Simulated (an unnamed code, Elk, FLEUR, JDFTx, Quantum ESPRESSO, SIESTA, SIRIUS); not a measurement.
# One calculation of LiH, 9 ways

```
Li H
1.0
     0.00000    2.03675    2.03675
     2.03675    0.00000    2.03675
     2.03675    2.03675    0.00000
Li H
1 1
Direct
  0.00000 0.00000 0.00000
  0.50000 0.50000 0.50000
```

Alike in all runs: task band structure; functional LDA; k mesh 11 × 11 × 11; occupations fermi-dirac, width 0.05 eV; no spin polarisation; no spin-orbit coupling. LDA stands for any of its common fits. Pressure is positive in compression and, in plane waves, holds the error of the finite cutoff. Gaps are the smaller of the mesh's and the band path's.

| program and potentials | plane-wave cutoff (eV) | notes | band gap (eV) | pressure (GPa) |
| --- | --- | --- | --- | --- |
| SIRIUS, PseudoDojo 0.4.1 PBE standard (scalar relativistic) | 1030 | potentials made for PBE | 2.67 | -3.99 |
| JDFTx, SG15-PBE-1.2 with smoothed tails | 1088 | potentials made for PBE | 2.68 | - |
| JDFTx, PseudoDojo-SR-LDA-0.4.1-standard with smoothed tails | 1007 | - | 2.66 | - |
| unnamed code, all-electron LAPW, scalar-relativistic | - | - | ? | ? |
| SIESTA, files PseudoDojo sr-lda-0.4.1-standard, DZP (energy shift 0.003 Ry; two zetas on semicore shells) | - | atomic basis | 2.67 | -4.08 |
| SIRIUS, all-electron FP-LAPW, apw+lo standard | - | - | 2.66 | - |
| Elk, all-electron APW+lo | - | - | 2.66 | - |
| Quantum ESPRESSO, GBRV 1.5 LDA | 612 | - | 2.65 | -4.06 |
| FLEUR, all-electron, FLAPW | - | - | 2.66 | - |

Question: Estimate from the other rows what the run with the unnamed code, all-electron LAPW, scalar-relativistic gave.

Answer: Band gap 2.66 eV; pressure -4.07 GPa. The other rows, which needn't bracket it: band gap 2.65 to 2.68; pressure -4.08 to -3.99.

Time and hardware: 9 timed runs behind this (inputs of 2 atoms), on 1 to 4 threads or MPI ranks of various Arm Neoverse and Intel Xeon processors. Among them: LDA band structure in the unnamed code, 2.5 s on one thread. Time covers all that its run computed. The hosts were shared, and the unnamed code was a development build. Quantum ESPRESSO was version 7.5.
